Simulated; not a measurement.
Geometry optimisation: input, command and trajectory.

```yaml
crystal:
  lattice:
    - [3.8412815252, 0.0, 0.0]
    - [-1.9206407626, 3.3266473839, 0.0]
    - [0.0, 0.0, 5.4889763431]
  atoms:
    - { symbol: Sn, position: [0.3333333333, 0.6666666667, 0.25] }
    - { symbol: Sn, position: [0.6666666667, 0.3333333333, 0.75] }
    - { symbol: Ir, position: [0.0, 0.0, 0.0] }
    - { symbol: Ir, position: [0.0, 0.0, 0.5] }
basis:
  ecutwfc: 420
kpoints:
  mp_grid: { grid: [12, 12, 8] }
hamiltonian:
  xc: pbe
scf:
  occupations: { method: gaussian, width: 0.1 }
output:
  forces: true
  stress: true
  eigenvalues: true
relax:
  adjacent_minimum: "off"
  f_tol: 0.01
  max_steps: 30
  cell: { stress_tol: 0.1, fix: [volume] }
```

```bash
dft run input.yaml --threads 1 --pin off --max-ram 2560MiB --backend cpu --events-out ev --progress --plain --runs-dir out
```

Level of theory: DFT PBE, scalar-relativistic, plane waves, PAW.

The volume is held at 0.88 times that of the relaxed cell.

Of 4 frames 3 are shown, positions in Å and forces in eV/Å; the SCF threshold varies from step to step. Steps run on the plane waves of an earlier cell, with a Pulay correction in the pressure. The basis is chosen afresh for the last frame, the zero of the energies, and at times for earlier ones too; energy and pressure step there, also at an unchanged geometry.

```xyz
4
Lattice="3.8413 0.0000 0.0000 -1.9206 3.3266 0.0000 0.0000 0.0000 5.4890" Properties=species:S:1:pos:R:3:forces:R:3 pbc="T T T" step=1 free_energy_over_end_meV_per_atom=0.31 pressure_GPa=26.84
Sn    0.0000    2.2178    1.3722    0.0000    0.0000    0.0000
Sn    1.9206    1.1089    4.1167    0.0000    0.0000    0.0000
Ir    0.0000    0.0000    0.0000    0.0000    0.0000    0.0000
Ir    0.0000    0.0000    2.7445    0.0000    0.0000    0.0000
4
Lattice="3.8252 0.0000 0.0000 -1.9126 3.3127 0.0000 0.0000 0.0000 5.5351" Properties=species:S:1:pos:R:3:forces:R:3 pbc="T T T" step=2 free_energy_over_end_meV_per_atom=0.26 pressure_GPa=26.52
Sn    0.0000    2.2085    1.3838    0.0000    0.0000    0.0000
Sn    1.9126    1.1042    4.1513    0.0000    0.0000    0.0000
Ir    0.0000    0.0000    0.0000    0.0000    0.0000    0.0000
Ir    0.0000    0.0000    2.7676    0.0000    0.0000    0.0000
4
Lattice="3.8328 0.0000 0.0000 -1.9164 3.3193 0.0000 0.0000 0.0000 5.5132" Properties=species:S:1:pos:R:3:forces:R:3 pbc="T T T" step=4 free_energy_over_end_meV_per_atom=0.00 pressure_GPa=26.67
Sn    0.0000    2.2129    1.3783    0.0000    0.0000    0.0000
Sn    1.9164    1.1064    4.1349    0.0000    0.0000    0.0000
Ir    0.0000    0.0000    0.0000    0.0000    0.0000    0.0000
Ir    0.0000    0.0000    2.7566    0.0000    0.0000    0.0000
```

The run took 32 s on 1 thread of Intel(R) Xeon(R) Platinum 8488C (Sapphire Rapids) (shared host), peak memory 0.52 GiB.

Spin–orbit coupling is left out, which can shift energies with elements as heavy as these.